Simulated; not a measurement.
# SnH8N2Cl6: ¹¹⁹Sn Mössbauer parameters

Cell: a Materials Project structure (computed, not necessarily an observed phase), taken as it stands.

```cif
data_SnH8N2Cl6
_symmetry_space_group_name_H-M 'Fm-3m'
_symmetry_Int_Tables_number 225
_cell_length_a 9.9890
_cell_length_b 9.9890
_cell_length_c 9.9890
_cell_angle_alpha 90.000
_cell_angle_beta 90.000
_cell_angle_gamma 90.000
loop_
_atom_site_label
_atom_site_type_symbol
_atom_site_symmetry_multiplicity
_atom_site_Wyckoff_symbol
_atom_site_fract_x
_atom_site_fract_y
_atom_site_fract_z
Sn Sn 4 a 0.0000 0.0000 0.0000
H H 32 f 0.1907 0.3093 0.1907
N N 8 c 0.2500 0.2500 0.2500
Cl Cl 24 e 0.5000 0.2449 0.5000
```

One atom of each set is listed; the run and its k-mesh use a cell of 17 atoms with edges of 7.06, 7.06, 7.06 Å.

Method: Kohn–Sham DFT, r2SCAN, plane waves and PAW, scalar-relativistic, 500 eV cutoff, Γ-centred 5×5×5 k-points, Fermi–Dirac smearing 0.02 eV.

Isomer shifts (against SnO₂) follow from the electron density at the nucleus, δ = α(ρ − ρ₀), with α = 0.093 mm s⁻¹ a₀³ and ρ₀ = 183072.84 a₀⁻³ from a line fitted to 8 measured compounds at this level of theory (rms miss 0.14 mm/s). ΔE_Q = ½eQV_zz(1 + η²/3)^½ with Q = -0.132 b for the 23.9 keV state.

Problem. Where do the absorption lines lie?

Solution. Sn (1 atom a cell): δ = 0.63, |ΔE_Q| = 0.00 mm/s, a single line at 0.63 mm/s.

Hardware: 1 thread of Arm Neoverse V1 (aarch64; 8 cores open to the job, memory cap 2.5 GiB, no GPU), a shared host with a load of 0.2 a core. Wall time 34 s, CPU time 34 s, peak memory 1.2 GiB.
